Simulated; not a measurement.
Here is a calculation.

input.yaml

```yaml
crystal:
  lattice:
    - [3.9935904432, 0.0, 0.0]
    - [-1.9967952216, 3.4585507761, 0.0]
    - [0.0, 0.0, 6.58610919]
  atoms:
    - { symbol: As, position: [0.6666666667, 0.3333333333, 0.8740159] }
    - { symbol: As, position: [0.3333333333, 0.6666666667, 0.3740159] }
    - { symbol: Ga, position: [0.6666666667, 0.3333333333, 0.4999841] }
    - { symbol: Ga, position: [0.3333333333, 0.6666666667, 0.9999841] }
hamiltonian:
  xc: rpbe
  pseudopotentials: { kind: paw }
kpoints:
  mp_grid: { grid: [8, 8, 4] }
scf:
  occupations: { method: fermi_dirac, width: 0.05 }
output:
  forces: true
  stress: true
relax:
  f_tol: 0.01
  max_steps: 40
  cell: { stress_tol: 0.05 }
```

Potentials or basis: built-in PAW.

Command:

```console
$ dft run input.yaml --threads 2 --pin off --max-ram 5632MiB --backend cpu --events-out ev --progress --plain --runs-dir out
```

Question: Estimate the space group after relaxing (to 0.05 Å).

Answer: P6_3mc (No. 186).

Question: Predict the relaxed volume.

Answer: 24.44 Å³/atom.

Question: What does it give for the relaxed cell?

Answer: a = 4.093 Å, b = 4.093 Å, c = 6.740 Å, α = 90.00°, β = 90.00°, γ = 120.00°.

Final structure:
```
As Ga
1.0
     4.09268    0.00000    0.00000
    -2.04634    3.54437    0.00000
     0.00000    0.00000    6.74049
As Ga
2 2
Direct
  0.66667 0.33333 0.87412
  0.33333 0.66667 0.37412
  0.66667 0.33333 0.49988
  0.33333 0.66667 0.99988
```

Caveat: the PAW data sets come from PBE, with cores solved anew for the run's functional, which leaves a small shift of forces and pressure.

The RPBE cell relaxation behind this (4 atoms in its input) took 20 s of wall time on 2 threads of Arm Neoverse V1, with a peak memory of 0.39 GiB. The host was shared, so the time is rough. The program was a development build.
